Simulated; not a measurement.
Input and command of a calculation (plane waves; scalar-relativistic PAW potentials unless the input names others):

```yaml
crystal:
  lattice:
    - [0.0, 2.5978030911, 2.5978030911]
    - [2.5978030911, 0.0, 2.5978030911]
    - [2.5978030911, 2.5978030911, 0.0]
  atoms:
    - { symbol: Ge, position: [0.0, 0.0, 0.0] }
    - { symbol: Se, position: [0.5, 0.5, 0.5] }
basis:
  ecutwfc: 420
kpoints:
  mp_grid: { grid: [14, 14, 14] }
hamiltonian:
  xc: lda
scf:
  occupations: { method: fermi_dirac, width: 0.15 }
  max_iter: 2
output:
  forces: true
  eigenvalues: true
  stress: true
```

```bash
dft run input.yaml --threads 1 --pin off --max-ram 3072MiB --backend cpu --events-out ev --progress --plain --runs-dir out
```

Abridged log:
```
Basis set: ecut = 420 eV, 701 PW (Γ)
Bands: 19, of which v1, the nominal top of the filled ones, is band 15 counted from 1 (14 counted from 0)
Symmetry: 48 space group operations
k-points: 104 of 2744
SCF iter   1: F=—  HF=-9599.123689 eV  |F-HF|=—  |Δ(HF+E_count)|=         —  Δρ=6.13e-3  dr2=5.30e-3  ethr=1.77e-3  ⟨swp⟩=4.0  Hψ=18667  notcnv=0
SCF iter   2: F=—  HF=-9599.121976 eV  |F-HF|=—  |Δ(HF+E_count)|=   1.71e-3  Δρ=3.33e-3  dr2=2.15e-3  ethr=1.77e-5  ⟨swp⟩=2.9  Hψ=10291  notcnv=0
```

Q: Find the fault.

A: The fault is too few SCF iterations (scf.max_iter: not typed → 2, the first being the value of the sound run). Setting it back cures it. The log, from which this was withheld above, says: «Error: did not converge after 2 iterations: dr2 = 2.15e-3 (threshold 1.00e-7), under the density mixer `msr1`, which `scf.mixing.algorithm: auto` chose by the deck's other keys (type `scf.mixing.algorithm: msr1` to keep it); raise `scf.max_iter`, which need not help a stalled SCF, or adjust the mixing (`scf.mixing`) or, under a smearing, its width (`scf.occupations.width` …» The run stopped without converging. A reference run on usual settings, whose relaxation ended at this geometry, converged, and the end of its own relaxation has pressure 18.00 GPa, largest force 0.000 eV/Å, no gap on the mesh (its cell was held, or driven to that pressure on purpose).

Time: 2.8 s on 1 thread of Arm Neoverse V1 (shared host), peak memory 0.31 GiB.